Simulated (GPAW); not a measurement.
Crystal: Cd.

```
CELL_PARAMETERS angstrom
-1.78432 1.78432 1.78432
1.78432 -1.78432 1.78432
1.78432 1.78432 -1.78432
ATOMIC_POSITIONS crystal
Cd 0.00000 0.00000 0.00000
```

This isn't the form of Cd at room conditions, which is hcp.

```yaml
Program: GPAW 26.7.0
Task: relaxation of cell and atoms
Functional: LDA
Potentials_or_basis: the program's PAW data sets (release 1.2.1) made for this functional
Cutoff: 600 eV
Basis: pw
k_mesh: 10 × 10 × 10
Occupations: fermi-dirac, width 0.05 eV
Spin: no spin polarisation
```

At the start: pressure -5.5 GPa; volume 22.72 Å³/atom.

**Question.** Where does the relaxation end?

**Answer.** Over 5 steps the energy falls by 54.6 meV/atom and the volume is 20.09 Å³/atom (-11.6 %); space group Im-3m (No. 229, to 0.05 Å).

The path:
```csv
step,energy change (eV),largest force (eV/Å),pressure (GPa),volume (Å³)
1,0.0000,0.0000,-5.45,22.72
2,-0.0230,0.0000,-4.50,21.98
3,-0.0472,0.0000,3.12,19.29
4,-0.0542,0.0000,-0.64,20.26
5,-0.0546,0.0000,-0.05,20.09
```

Final structure:
```yaml
crystal:
  lattice:
    - [-1.71244, 1.71244, 1.71244]
    - [1.71244, -1.71244, 1.71244]
    - [1.71244, 1.71244, -1.71244]
  atoms:
    - { symbol: Cd, position: [0.00000, 0.00000, 0.00000] }
```

Caveat: the real-space grid changes only in steps as the cell moves.

Cost: the LDA cell relaxation behind this took 37 s of wall time on one thread of Arm Neoverse V2. The host was shared with other jobs, which can slow a run.
